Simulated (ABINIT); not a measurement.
# PtSeS (P3m1) in ABINIT: single point with HSE06

Aim: the single point of PtSeS with HSE06.

Everything below comes from runs of ABINIT 10.8.3 (patched build). Logs are shortened: lines on timing, memory, paths and dates and some standing lists are left out, and cuts for length are marked. The log counts tension as positive stress, the text compression.

### Step 1. Starting point

The structure is trigonal, space group P3m1 (No. 156). Conventional cell: a = 3.682 Å, b = 3.682 Å, c = 5.426 Å, α = 90.00°, β = 90.00°, γ = 120.00°. Pt (site symmetry 3m) is surrounded by 3 S at 2.44 Å and 3 Se at 2.51 Å. Se (site symmetry 3m) is surrounded by 3 Pt at 2.51 Å. S (site symmetry 3m) is surrounded by 3 Pt at 2.44 Å.

The cell comes from a database or a generator and needn't be the stable form of this composition.

### Step 2. Single point, HSE06

Contents of run.abi:

```
# Pseudopotentials
pp_dirpath "./"
pseudos "Pt_ONCV_PBE-1.2.upf, Se_ONCV_PBE-1.2.upf, S_ONCV_PBE-1.2.upf"

# Structure
acell 3.6824833998 3.6824833999 5.42638 Angstrom
rprim
     1.0000000000     0.0000000000     0.0000000000
    -0.5000000000     0.8660254038     0.0000000000
     0.0000000000     0.0000000000     1.0000000000
ntypat 3
znucl 78 34 16
natom 3
typat 1 2 3
xred
     0.3333333333     0.6666666667     0.0080690000
     0.0000000000     0.0000000000     0.7616700000
     0.6666666667     0.3333333333     0.2302610000

# Plane-wave basis
ecut 26.0

# k points
kptopt 1
ngkpt 6 6 4
nshiftk 1
shiftk 0.0 0.0 0.0

# Exchange and correlation
ixc -428

# Bands and occupations
nband 17
occopt 1

# SCF cycle
nstep 60
diemac 6.0
toldfe 1.0e-7

# Output
iomode 3
prtwf 0
prtden 0
prteig 0
prtebands 0
enunit 2
```

Potentials or basis: SG15 NC PBE v1.2.

Started as:

```sh
> mpirun --bind-to none -np 8 abinit run.abi > log 2>&1
```

run.abo:

```text
.Version 10.8.3 of ABINIT
 Symmetries : space group P3 m 1 (#156); Bravais hP (primitive hexag.)
================================================================================
 Values of the parameters that define the memory need of the present run
     intxc =       0    ionmov =       0      iscf =       7    lmnmax =       8
     lnmax =       8     mgfft =      48  mpssoang =       4    mqgrid =    3001
     natom =       3  nloc_mem =       1    nspden =       1   nspinor =       1
    nsppol =       1      nsym =       6    n1xccc =       0    ntypat =       3
    occopt =       1   xclevel =       2
       mpw =        2742          nfft =       49152          nkpt =          24
================================================================================
================================================================================

--------------------------------------------------------------------------------
------------- Echo of variables that govern the present computation ------------
--------------------------------------------------------------------------------
 -outvars: echo values of preprocessed input variables --------
            acell      6.9588850888E+00  6.9588850890E+00  1.0254372055E+01 Bohr
              amu      1.95080000E+02  7.89600000E+01  3.20660000E+01
           diemac      6.00000000E+00
             ecut      2.60000000E+01 Hartree
           enunit           2
              ixc        -428
                       outvar_i_n : Printing only first  50 k-points.
         kptrlatt        6    0    0      0    6    0      0    0    4
          kptrlen      4.10174882E+01
            natom           3
            nband          17
          nbandhf          15
            ngfft          32      32      48
             nkpt          24
           nkpthf         144
            nstep          60
             nsym           6
           ntypat           3
           prtden           0
        prtebands           0
           prteig           0
            prtwf           0
            rprim      1.0000000000E+00  0.0000000000E+00  0.0000000000E+00
                      -5.0000000000E-01  8.6602540380E-01  0.0000000000E+00
                       0.0000000000E+00  0.0000000000E+00  1.0000000000E+00
          spgroup         156
           toldfe      1.00000000E-07 Hartree
            typat      1  2  3
          usefock           1
           xangst     -2.1745768411E-10  2.1260827824E+00  4.3785460220E-02
                      -1.8412418523E-10  1.0630367582E-10  4.1331108546E+00
                       1.8412416997E+00  1.0630413912E+00  1.2494836852E+00
            xcart     -4.1093546695E-10  4.0177141797E+00  8.2742528113E-02
                      -3.4794428323E-10  2.0088483348E-10  7.8104475632E+00
                       3.4794425440E+00  2.0088570899E+00  2.3611819638E+00
             xred      3.3333333330E-01  6.6666666670E-01  8.0690000000E-03
                      -3.3333410106E-11  3.3333188062E-11  7.6167000000E-01
                       6.6666666663E-01  3.3333333337E-01  2.3026100000E-01
            znucl       78.00000   34.00000   16.00000

================================================================================

 chkinp: Checking input parameters for consistency.

================================================================================
== DATASET  1 ==================================================================

--- !DatasetInfo
iteration_state: {dtset: 1, }
dimensions: {natom: 3, nkpt: 24, mband: 17, nsppol: 1, nspinor: 1, nspden: 1, mpw: 2742, }
cutoff_energies: {ecut:  26.0, pawecutdg:  -1.0, }
electrons: {nelect:   3.00000000E+01, charge:   0.00000000E+00, occopt:   1.00000000E+00, tsmear:   1.00000000E-02, }
meta: {optdriver: 0, ionmov: 0, optcell: 0, iscf: 7, paral_kgb: 0, }
...

 Real(R)+Recip(G) space primitive vectors, cartesian coordinates (Bohr,Bohr^-1):
 R(1)=  6.9588851  0.0000000  0.0000000  G(1)=  0.1437012  0.0829659  0.0000000
 R(2)= -3.4794425  6.0265713  0.0000000  G(2)=  0.0000000  0.1659318  0.0000000
 R(3)=  0.0000000  0.0000000 10.2543721  G(3)=  0.0000000  0.0000000  0.0975194
 Unit cell volume ucvol=  4.3005008E+02 bohr^3
 Angles (23,13,12)=  9.00000000E+01  9.00000000E+01  1.20000000E+02 degrees

 getcut: wavevector=  0.0000  0.0000  0.0000  ngfft=  32  32  48
         ecut(hartree)=     26.000   => boxcut(ratio)=   2.00336

--- Pseudopotential description ------------------------------------------------
- pspini: atom type   1  psp file is ./Pt_ONCV_PBE-1.2.upf
12 -101130 3 -1 602                           pspcod,pspxc,lmax,lloc,mmax
     nproj     2     2     2     2

- pspini: atom type   2  psp file is ./Se_ONCV_PBE-1.2.upf
12 -101130 2 -1 602                           pspcod,pspxc,lmax,lloc,mmax
     nproj     2     2     2     0

- pspini: atom type   3  psp file is ./S_ONCV_PBE-1.2.upf
12 -101130 1 -1 602                           pspcod,pspxc,lmax,lloc,mmax
     nproj     2     2     0     0

   8.10850242E+02                                ecore*ucvol(ha*bohr**3)
--------------------------------------------------------------------------------

================================================================================

--- !BeginCycle
iteration_state: {dtset: 1, }
solver: {iscf: 7, nstep: 60, nline: 4, wfoptalg: 0, }
tolerances: {toldfe: 1.00E-07, }
...

     iter   Etot(hartree)      deltaE(h)  residm     vres2
 ETOT  1  -137.04644203196    -1.370E+02 8.389E-02 1.539E+03
 ETOT  2  -139.60475416892    -2.558E+00 9.464E-03 5.692E+03
 ETOT  3  -140.47259115361    -8.678E-01 1.101E-02 2.137E+03
 ETOT  4  -140.75213852872    -2.795E-01 2.327E-03 9.491E+02
 ETOT  5  -140.88873603542    -1.366E-01 5.682E-04 3.933E+02
 ETOT  6  -140.96590190520    -7.717E-02 3.672E-04 7.353E+01
 ETOT  7  -140.98633344219    -2.043E-02 1.579E-04 2.755E+00
 ETOT  8  -140.98813983368    -1.806E-03 2.648E-05 7.550E-01
 ETOT  9  -140.98818843637    -4.860E-05 9.027E-07 9.517E-01
 ETOT 10  -140.98834799073    -1.596E-04 7.867E-07 1.732E-01
 ETOT 11  -140.98839283335    -4.484E-05 3.089E-07 1.083E-02
 ETOT 12  -140.98839739988    -4.567E-06 9.842E-08 5.079E-03
 ETOT 13  -140.98839846197    -1.062E-06 7.295E-09 1.134E-03
 ETOT 14  -140.98839856908    -1.071E-07 8.665E-09 8.048E-04
 ETOT 15  -140.98839871139    -1.423E-07 9.366E-10 1.382E-04
 ETOT 16  -140.98839874219    -3.080E-08 3.983E-10 3.675E-06
 ETOT 17  -140.98839874219     4.718E-12 5.982E-11 2.576E-05

 At SCF step   17, etot is converged :
  for the second time, diff in etot=  4.718E-12 < toldfe=  1.000E-07

 Cartesian components of stress tensor (hartree/bohr^3)
  sigma(1 1)=  1.60351933E-04  sigma(3 2)=  0.00000000E+00
  sigma(2 2)=  1.60351932E-04  sigma(3 1)=  0.00000000E+00
  sigma(3 3)=  8.83648737E-05  sigma(2 1)=  7.12533400E-14

--- !ResultsGS
iteration_state: {dtset: 1, }
comment   : Summary of ground state results
lattice_vectors:
- [  6.9588851,   0.0000000,   0.0000000, ]
- [ -3.4794425,   6.0265713,   0.0000000, ]
- [  0.0000000,   0.0000000,  10.2543721, ]
lattice_lengths: [   6.95889,    6.95889,   10.25437, ]
lattice_angles: [ 90.000,  90.000, 120.000, ] # degrees, (23, 13, 12)
lattice_volume:   4.3005008E+02
convergence: {deltae:  4.718E-12, res2:  2.576E-05, residm:  5.982E-11, diffor: null, }
etotal    :  -1.40988399E+02
entropy   :   0.00000000E+00
fermie    :   2.71886032E-01
cartesian_stress_tensor: # hartree/bohr^3
- [  1.60351933E-04,   7.12533400E-14,   0.00000000E+00, ]
- [  7.12533400E-14,   1.60351932E-04,   0.00000000E+00, ]
- [  0.00000000E+00,   0.00000000E+00,   8.83648737E-05, ]
pressure_GPa:  -4.0117E+00
xred      :
- [  3.3333E-01,   6.6667E-01,   8.0690E-03, Pt]
- [ -3.3333E-11,   3.3333E-11,   7.6167E-01, Se]
- [  6.6667E-01,   3.3333E-01,   2.3026E-01,  S]
cartesian_forces: # hartree/bohr
- [ -0.00000000E+00,  -0.00000000E+00,  -2.26713670E-03, ]
- [ -0.00000000E+00,  -0.00000000E+00,   9.97939047E-03, ]
- [ -0.00000000E+00,  -0.00000000E+00,  -7.71225377E-03, ]
force_length_stats: {min:   2.26713670E-03, max:   9.97939047E-03, mean:   6.65292698E-03, }
...

 Integrated electronic density in atomic spheres:
 ------------------------------------------------
 Atom  Sphere_radius  Integrated_density
    1        2.00000         14.41463702
    2        2.00000          3.22418513
    3        2.00000          3.83389959
================================================================================

 ----iterations are completed or convergence reached----

 Mean square residual over all n,k,spin=   16.078E-12; max=  59.822E-12
 reduced coordinates (array xred) for    3 atoms
       0.333333333300      0.666666666700      0.008069000000
      -0.000000000033      0.000000000033      0.761670000000
       0.666666666633      0.333333333367      0.230261000000
 rms dE/dt=  4.3801E-02; max dE/dt=  7.9142E-02; dE/dt below (all hartree)
    1       0.000000000000      0.000000000000      0.023306066502
    2       0.000000000000      0.000000000000     -0.102274379554
    3       0.000000000000      0.000000000000      0.079142322745

 cartesian coordinates (angstrom) at end:
    1     -0.00000000021746     2.12608278236310     0.04378546022000
    2     -0.00000000018412     0.00000000010630     4.13311085460000
    3      1.84124169969921     1.06304139123470     1.24948368518000

 cartesian forces (hartree/bohr) at end:
    1     -0.00000000000000    -0.00000000000000    -0.00226713670482
    2     -0.00000000000000    -0.00000000000000     0.00997939047218
    3     -0.00000000000000    -0.00000000000000    -0.00771225376737
 frms,max,avg= 4.2714427E-03 9.9793905E-03   0.000E+00  0.000E+00 -5.656E-06 h/b

 cartesian forces (eV/Angstrom) at end:
    1     -0.00000000000000    -0.00000000000000    -0.11658085669221
    2     -0.00000000000000    -0.00000000000000     0.51316089058125
    3     -0.00000000000000    -0.00000000000000    -0.39658003388904
 frms,max,avg= 2.1964641E-01 5.1316089E-01   0.000E+00  0.000E+00 -2.909E-04 e/A
 length scales=  6.958885088824  6.958885089013 10.254372055103 bohr
              =  3.682483399800  3.682483399900  5.426380000000 angstroms
 Fermi (or HOMO) energy (hartree) =   0.27189   Average Vxc (hartree)=  -0.30598
 Eigenvalues (hartree) for nkpt=  24  k points:
 kpt#   1, nband= 17, wtk=  0.00694, kpt=  0.0000  0.0000  0.0000 (reduced coord)
  -3.55588   -1.80825   -1.80825   -1.80502   -0.32860   -0.23246    0.00649    0.02649
   0.02649    0.11165    0.11165    0.17210    0.23580    0.23580    0.27189    0.36702
   0.36702
 prteigrs : prtvol=0 or 1, do not print more k-points.

 Fermi (or HOMO) energy (eV) =   7.39840   Average Vxc (eV)=  -8.32613
 Eigenvalues (   eV  ) for nkpt=  24  k points:
 kpt#   1, nband= 17, wtk=  0.00694, kpt=  0.0000  0.0000  0.0000 (reduced coord)
 -96.76040  -49.20493  -49.20493  -49.11699   -8.94175   -6.32562    0.17671    0.72087
   0.72087    3.03802    3.03802    4.68317    6.41653    6.41653    7.39840    9.98718
   9.98718
 prteigrs : prtvol=0 or 1, do not print more k-points.

--- !EnergyTerms
iteration_state     : {dtset: 1, }
comment             : Components of total free energy in Hartree
kinetic             :  4.38950195173008E+01
hartree             :  4.80655361504573E+01
xc                  : -1.26957128937831E+01
Ewald energy        : -8.47011020218820E+01
psp_core            :  1.88547864496678E+00
local_psp           : -1.49267151663545E+02
non_local_psp+x     :  1.18295335242991E+01
total_energy        : -1.40988398742187E+02
...

--- !EnergyTermsDC
iteration_state     : {dtset: 1, }
comment             : '"Double-counting" decomposition of free energy'
band_energy         : -1.69550953265157E+01
Ewald energy        : -8.47011020218820E+01
psp_core            :  1.88547864496678E+00
xc_dc               : -4.12186446896537E+01
total_energy_dc     : -1.40989363393085E+02
...

 Cartesian components of stress tensor (hartree/bohr^3)
  sigma(1 1)=  1.60351933E-04  sigma(3 2)=  0.00000000E+00
  sigma(2 2)=  1.60351932E-04  sigma(3 1)=  0.00000000E+00
  sigma(3 3)=  8.83648737E-05  sigma(2 1)=  7.12533400E-14

-Cartesian components of stress tensor (GPa)         [Pressure= -4.0117E+00 GPa]
- sigma(1 1)=  4.71771674E+00  sigma(3 2)=  0.00000000E+00
- sigma(2 2)=  4.71771673E+00  sigma(3 1)=  0.00000000E+00
- sigma(3 3)=  2.59978434E+00  sigma(2 1)=  2.09634564E-09

== END DATASET(S) ==============================================================
================================================================================

 -outvars: echo values of variables after computation  --------
            acell      6.9588850888E+00  6.9588850890E+00  1.0254372055E+01 Bohr
           etotal     -1.4098839874E+02
            fcart     -0.0000000000E+00 -0.0000000000E+00 -2.2671367048E-03
                      -0.0000000000E+00 -0.0000000000E+00  9.9793904722E-03
                      -0.0000000000E+00 -0.0000000000E+00 -7.7122537674E-03
            rprim      1.0000000000E+00  0.0000000000E+00  0.0000000000E+00
                      -5.0000000000E-01  8.6602540380E-01  0.0000000000E+00
                       0.0000000000E+00  0.0000000000E+00  1.0000000000E+00
           strten      1.6035193270E-04  1.6035193229E-04  8.8364873666E-05
                       0.0000000000E+00  0.0000000000E+00  7.1253340048E-14
           xangst     -2.1745768411E-10  2.1260827824E+00  4.3785460220E-02
                      -1.8412418523E-10  1.0630367582E-10  4.1331108546E+00
                       1.8412416997E+00  1.0630413912E+00  1.2494836852E+00
             xred      3.3333333330E-01  6.6666666670E-01  8.0690000000E-03
                      -3.3333410106E-11  3.3333188062E-11  7.6167000000E-01
                       6.6666666663E-01  3.3333333337E-01  2.3026100000E-01
 Calculation completed.
```

Wall time 65 min (8 MPI ranks of Intel Xeon 6975P-C (Granite Rapids), shared host); peak memory 1.3 GiB.

Results:

| Property | Result |
| --- | --- |
| Free energy | -3836.4898 eV |
| Pressure | -4.0 GPa |
| Largest force | 0.513 eV/Å |
| Band gap on the k mesh | 0.99 eV, indirect (least direct gap 1.87 eV) |
| Valence electrons inside the program's atomic spheres | Pt 14.41; Se 3.22; S 3.83 |

Forces in eV/Å, atoms in the order of the input:
```
Pt   0.000  0.000 -0.117
Se   0.000  0.000  0.513
S    0.000  0.000 -0.397
```

Levels at points of the mesh, in eV from the valence-band top:
```tsv
k point	band 13	band 14	band 15	band 16	band 17
(0.00, 0.00, 0.00)	-0.98	-0.98	0.00	2.59	2.59
(0.50, 0.00, 0.00)	-3.26	-3.17	-2.94	1.89	2.97
(0.00, 0.00, 0.50)	-1.81	-1.17	-1.17	3.03	3.03
(0.50, 0.00, 0.50)	-3.37	-2.84	-1.61	2.23	2.51
```

Caveat: Libxc's HSE differs a little from that of other programs; the potentials were made for another functional, which shifts forces and pressure; spin-orbit coupling is left out, which moves the levels of the heavy elements; this functional lacks dispersion, which binds the layers, so the pressure and a relaxed spacing across them are unreliable.
